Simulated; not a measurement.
Density of states of ScIn$_{3}$ (Pm-3m, a = 4.452 Å, b = 4.452 Å, c = 4.452 Å, α = 90.00°, β = 90.00°, γ = 90.00°), in states per eV and primitive cell, averaged over bins of 0.3 eV. The calculation used an electronic-structure code, DFT PBEsol, scalar-relativistic, plane waves, PAW.

Plane waves to 420 eV, a k mesh through Γ of 10×10×10 on the computed 4-atom cell and Gaussian smearing (0.10 eV); no spin polarisation.

The cell is relaxed at this level. The states (both spins) are summed by tetrahedra on a 15×15×15 mesh at the self-consistent density. Energies are bin centres; the table starts no lower than −8 eV and ends at 6 eV, or lower where the solved bands end.

It is a metal at this level.

```
E − E_F (eV) total Sc 3d In 5p In 5s Sc 4s
       -7.90   0.78   0.02   0.35   0.37   0.02
       -7.60   0.66   0.03   0.31   0.31   0.01
       -7.30   0.69   0.03   0.33   0.29   0.02
       -7.00   0.80   0.04   0.39   0.32   0.04
       -6.70   0.80   0.04   0.39   0.32   0.04
       -6.40   0.90   0.04   0.43   0.37   0.04
       -6.10   1.17   0.05   0.54   0.51   0.04
       -5.80   1.38   0.06   0.61   0.64   0.03
       -5.50   1.34   0.09   0.56   0.64   0.02
       -5.20   1.29   0.11   0.51   0.62   0.01
       -4.90   1.32   0.15   0.48   0.65   0.01
       -4.60   1.17   0.13   0.47   0.53   0.01
       -4.30   0.93   0.11   0.38   0.41   0.01
       -4.00   0.86   0.11   0.39   0.34   0.01
       -3.70   0.97   0.12   0.50   0.30   0.02
       -3.40   1.28   0.14   0.79   0.28   0.04
       -3.10   1.45   0.17   0.91   0.28   0.05
       -2.80   1.58   0.20   1.04   0.26   0.04
       -2.50   1.62   0.24   1.09   0.22   0.03
       -2.20   1.86   0.31   1.28   0.20   0.03
       -1.90   2.20   0.45   1.51   0.17   0.02
       -1.60   2.31   0.64   1.45   0.17   0.02
       -1.30   2.28   0.80   1.24   0.18   0.02
       -1.00   2.09   0.86   1.01   0.17   0.01
       -0.70   1.48   0.65   0.67   0.13   0.01
       -0.40   1.50   0.69   0.61   0.16   0.01
       -0.10   2.21   0.85   0.82   0.44   0.05
        0.20   1.34   0.52   0.49   0.26   0.03
        0.50   2.17   0.91   0.77   0.39   0.04
        0.80   2.97   1.41   0.96   0.45   0.06
        1.10   2.45   1.44   0.63   0.24   0.06
        1.40   4.82   3.31   0.84   0.34   0.20
        1.70   6.64   5.06   0.81   0.33   0.27
        2.00   3.33   2.21   0.42   0.47   0.12
        2.30   3.81   2.18   0.63   0.63   0.19
        2.60   3.46   1.69   0.85   0.63   0.11
        2.90   3.33   1.53   0.74   0.80   0.11
        3.20   3.07   0.98   1.17   0.58   0.13
        3.50   2.50   0.63   1.06   0.38   0.17
        3.80   1.77   0.37   0.81   0.25   0.14
        4.10   2.50   0.45   1.21   0.34   0.17
        4.40   2.15   0.31   1.09   0.27   0.21
```

The columns after the total are the main Löwdin projections on the occupied valence shells of the potentials; 1 other is left out. The rest of the total lies in those, in shells that are empty in the free atom, which aren't projected, and between the atoms.

Time and hardware: 3 timed runs behind this took 11 to 43 s of wall time each, on one thread of Arm Neoverse V1 (where recorded). For example: PBEsol single point, 43 s. Launch command of the longest: `dft run input.yaml --threads 1 --pin off --max-ram 2560MiB --backend cpu --events-out ev --progress --plain --runs-dir out`. Some hosts were shared, and the program was a development build.
